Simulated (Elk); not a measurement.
LiCl:

```
Cl Li
1.0
     0.00000    2.56477    2.56477
     2.56477    0.00000    2.56477
     2.56477    2.56477    0.00000
Cl Li
1 1
Direct
  0.50000 0.50000 0.50000
  0.00000 0.00000 0.00000
```

Base run:

```yaml
Program: Elk 11.2.3 (patched build)
Functional: LDA
Potentials_or_basis: APW+lo
rgkmax: 8
k_mesh: 9 × 9 × 9
Occupations: fermi-dirac, width 0.05 eV
Spin: no spin polarisation
```

Its results: band gap on the k mesh 6.00 eV, direct.

Problem. The run is repeated on the same cell with these changes: functional from LDA to PBE. What comes out?

Solution. Band gap on the k mesh 6.35 eV, direct.

Timing: of two timed runs behind this (inputs of 2 atoms), the shorter took 8.7 s of wall time and the longer 9.7 s, on 2 threads of Arm Neoverse V2. The hosts were shared, so the times are rough.
